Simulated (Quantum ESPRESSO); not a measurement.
The system is Pa.

```xyz
1
Lattice="-1.9625 1.9625 1.6190 1.9625 -1.9625 1.6190 1.9625 1.9625 -1.6190" Properties=species:S:1:pos:R:3 pbc="T T T"
Pa    0.0000    0.0000    0.0000
```

| Item | Value |
| --- | --- |
| Program | Quantum ESPRESSO 7.5 |
| Task | single point |
| Functional | PBE |
| Potentials or basis | unnamed-code NC SR PBE actinides with PseudoDojo |
| Cutoff | 1116 eV |
| Density cutoff | 4463 eV |
| k mesh | 11 × 11 × 11 |
| Occupations | fermi-dirac, width 0.05 eV |
| Spin | no spin polarisation |

On this cell: pressure -0.8 GPa; band gap on the k mesh none (metal or under the smearing width).

The same run follows on a disturbed copy (cell strained at random at fixed volume):

```
Pa
1.0
    -1.94881    1.89700    1.57386
     1.97805   -1.98037    1.71036
     1.94550    1.97706   -1.67492
Pa
1
Cartesian
  -0.0725 -0.0498 -0.0540
```

**Question.** What does the disturbed cell give?

**Answer.** The energy (extrapolated to zero smearing) moves by +24.0 meV/atom; pressure -0.6 GPa; band gap on the k mesh none (metal or under the smearing width).

Stress tensor (GPa, compression positive):
```
 1.83 -0.13 -1.35
-0.13  0.82  3.28
-1.35  3.28 -4.40
```

Caveats: spin-orbit coupling is left out, which moves the levels of the heavy elements.

Of two timed runs behind this (PBE single point), the shorter took 74 s of wall time and the longer 6 min, on one thread of AMD EPYC 7R43 (Zen 3). Launch command of the longer: `OMP_NUM_THREADS=1 pw.x -in pw.in > pw.out`. The hosts were shared, so the times are rough.
